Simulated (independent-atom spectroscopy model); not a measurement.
# Sr₂H₆Ru: core-loss edges

Material: Sr₂H₆Ru, density 4.273 g/cm³ (from a cell in the Crystallography Open Database). Calculated core-loss signals from Born partial cross sections, each subshell integrated from its own tabulated edge; fine structure, white lines and giant resonances are missing. Listed are K, p, d and f edges from 35 to 3200 eV; where a pair is split by more than 0.35 of the window only the lower edge is given, and overlap of windows is ignored.

Conditions: 300 keV beam, collection semi-angle 10 mrad, window 200 eV.

```
edge (eV)  assignment  relative intensity  cross section (b)
       43     Ru N2,3                45.5              74100
      134     Sr M4,5               100.0              81500
      270     Sr M2,3                 9.4               7680
      280     Ru M4,5                19.9              32400
      462     Ru M2,3                 2.2               3500
     1940     Sr L2,3                0.39                320
     2838       Ru L3               0.044               71.3
```

Task: How do the shares of the listed intensity compare with the atomic fractions?

Result: Sr: 61.9 % of the intensity, 22.2 % of the atoms; Ru: 38.1 % of the intensity, 11.1 % of the atoms. Partial cross sections fall steeply with edge energy. No peak is listed for H (not excited, outside the range or under the cut).
